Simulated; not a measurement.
Crystal: TlCrS2.

```
Tl Cr S
1.0
     1.76900    1.02133    7.30667
    -1.76900    1.02133    7.30667
     0.00000   -2.04267    7.30667
Tl Cr S
1 1 2
Cartesian
  0.0000 0.0000 18.2659
  0.0000 0.0000 0.0000
  0.0000 0.0000 8.5488
  0.0000 0.0000 13.3712
```

- Program: an electronic-structure code
- Task: single point
- Functional: PBE
- Potentials or basis: built-in PAW
- Cutoff: 420 eV (not typed: the program's choice for these potentials)
- k mesh: 9 × 9 × 9
- Occupations: fermi-dirac, width 0.05 eV
- Spin: collinear spin, ferromagnetic start
- Starting moments: [0.0, 3.0, 0.0, 0.0] μB

On this cell: pressure 4.2 GPa; largest force 0.334 eV/Å; net moment 2.98 μB per cell; site moments Tl +0.01; Cr +2.64; S -0.03, -0.04 μB; band gap on the k mesh none (metal or under the smearing width).

The same run follows on a disturbed copy (atoms moved at random, drawn with an rms of 0.05 Å):

```
CELL_PARAMETERS angstrom
1.76900 1.02133 7.30667
-1.76900 1.02133 7.30667
0.00000 -2.04267 7.30667
ATOMIC_POSITIONS crystal
Tl 0.83429 0.83801 0.83225
Cr 0.00833 0.00129 0.99313
S 0.39710 0.36083 0.40597
S 0.60964 0.60852 0.61022
```

Problem. What changes?

Solution. The energy (extrapolated to zero smearing) moves by +12.9 meV/atom; pressure 4.8 GPa; largest force 0.973 eV/Å; net moment 2.97 μB per cell; site moments Tl +0.01; Cr +2.56; S -0.03, -0.04 μB; band gap on the k mesh none (metal or under the smearing width).

Forces in eV/Å, atoms in the order of the input:
```
Tl   0.017 -0.015 -0.027
Cr   0.191 -0.579 -0.423
S   -0.329  0.550  0.733
S    0.121  0.044 -0.283
```

Stress tensor (GPa, compression positive):
```
 4.16  0.46 -0.92
 0.46  5.25  1.07
-0.92  1.07  4.95
```

Caveats: a cell with one magnetic atom can't hold antiferromagnetic order, which such compounds often take.

Run times: of two timed runs behind this (PBE single point; inputs of 4 atoms), the shorter needed 26 s of wall time and the longer 1.9 min, on 2 threads of Arm Neoverse V1. Launch command: `dft run input.yaml --threads 2 --pin off --max-ram 5120MiB --backend cpu --events-out ev --progress --plain --runs-dir out`. The hosts were shared, so the times are rough. The program was a development build.
